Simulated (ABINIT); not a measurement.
GaP:

```
Ga P
1.0
     3.84172    0.00000    0.00000
    -1.92086    3.32703    0.00000
     0.00000    0.00000    6.33293
Ga P
2 2
Direct
  0.33333 0.66667 0.00005
  0.66667 0.33333 0.50005
  0.33333 0.66667 0.37395
  0.66667 0.33333 0.87395
```

Measurements of this composition are mostly on another form, of space group No. 216.

Base run:

* Program: ABINIT 10.8.3 (patched build)
* Functional: LDA
* Potentials or basis: JTH PAW LDA v2.0
* Cutoff: 544 eV
* k mesh: 6 × 6 × 3
* Occupations: fermi-dirac, width 0.05 eV
* Spin: no spin polarisation

Its results: band gap on the k mesh 1.19 eV, direct; pressure -2.8 GPa; largest force 0.005 eV/Å.

Question: The run is repeated on the same cell with these changes: k mesh from 6 × 6 × 3 to 3 × 3 × 2. What comes out?

Answer: Band gap on the k mesh 1.13 eV, direct; pressure -2.0 GPa; largest force 0.029 eV/Å.

Caveats: some runs use coarse meshes; an odd mesh through Γ misses points on the zone boundary, where band edges often lie.

Run times: of two timed runs behind this (LDA single point; inputs of 4 atoms), the shorter took 11 s of wall time and the longer 24 s, on one thread of Arm Neoverse V1. Launch command: `abinit run.abi > log 2>&1`. The hosts were shared, so the times are rough.
